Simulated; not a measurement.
**CrB (Cmcm) under compression and expansion**

The reference geometry is a structure as deposited in COD; nothing is relaxed.

Settings: PBE, 10×10×10 k mesh, Fermi–Dirac smearing of 0.1 eV. PAW means the program on its default frozen-core files; LAPW is all-electron LAPW. Site moments are integrated in spheres about the atoms, whose radii differ between the methods.

The first input and its command:

```yaml
crystal:
  lattice:
    - [1.4845, -3.929, 0.0]
    - [1.4845, 3.929, 0.0]
    - [0.0, 0.0, 2.932]
  atoms:
    - { symbol: Cr, position: [0.8555, 0.1445, 0.25], spin: 3.0 }
    - { symbol: Cr, position: [0.1445, 0.8555, 0.75], spin: 3.0 }
    - { symbol: B, position: [0.565, 0.435, 0.25] }
    - { symbol: B, position: [0.435, 0.565, 0.75] }
magnetization:
  spin_polarized: true
kpoints:
  mp_grid: { grid: [10, 10, 10] }
scf:
  occupations: { method: fermi_dirac, width: 0.1 }
hamiltonian:
  xc: pbe
  pseudopotentials: { kind: paw }
output:
  forces: true
  stress: true
  eigenvalues: true
  populations: true
```

Command: `dft run input.yaml --threads 2 --pin off --max-ram 6144MiB --backend cpu --events-out ev --progress --plain --runs-dir out`

The input for «volume scaled by 1.1» by LAPW differs from it in these lines, output keys apart:

```diff
-    - [1.4845, -3.929, 0.0]
-    - [1.4845, 3.929, 0.0]
-    - [0.0, 0.0, 2.932]
+    - [1.5324198314, -4.0558285736, 0.0]
+    - [1.5324198314, 4.0558285736, 0.0]
+    - [0.0, 0.0, 3.0266452985]
-  pseudopotentials: { kind: paw }
+  pseudopotentials: { kind: all_electron, lapw: { basis_error: 0.001 } }
```

The cell shown is scaled evenly to other volumes, and every spin-polarised run starts from the same moments.

The search for lower states is left at its default.

| V/V₀ | Å³/atom | M PAW (μB/cell) | M LAPW (μB/cell) | largest site moment, PAW (μB) | P PAW (GPa) | P LAPW (GPa) | F − F(unpolarised), PAW (meV/atom) |
| --- | --- | --- | --- | --- | --- | --- | --- |
| 0.66 | 5.64 | 0.00 | – | 0.00 | 263.5 | – | 0 |
| 0.74 | 6.33 | 0.00 | 0.00 | 0.00 | 149.0 | 149.0 | 0 |
| 0.8 | 6.84 | 0.00 | – | 0.00 | 91.9 | – | 0 |
| 0.86 | 7.35 | 0.00 | – | 0.00 | 50.9 | – | 0 |
| 0.92 | 7.87 | 0.00 | 0.00 | 0.00 | 21.1 | 21.1 | 0 |
| 0.96 | 8.21 | 0.00 | – | 0.00 | 5.9 | – | 0 |
| 1 | 8.55 | 0.00 | 0.00 | 0.00 | -6.4 | -6.4 | 0 |
| 1.04 | 8.89 | 0.00 | – | 0.00 | -16.4 | – | 0 |
| 1.1 | 9.41 | 0.00 | 0.00 | 0.00 | -28.0 | -28.0 | 0 |
| 1.25 | 10.69 | 0.93 | – | 0.47 | -44.0 | – | 0 |

The moments are gone at V/V₀ = 1.1 (-28 GPa) and below, and present from 1.25 (-44 GPa) upwards, where the largest is 0.47 μB at first.

 These are results for the start and cell typed. The real compound can order otherwise, in a larger cell, or not at all, since semilocal functionals at zero temperature often overstate magnetism.

Run times: 24 timed runs behind this (inputs of 4 atoms) needed 3 to 91 s of wall time each (median 13 s), on 2 threads of Arm Neoverse V1. The hosts were shared with other jobs. The program was a development build.
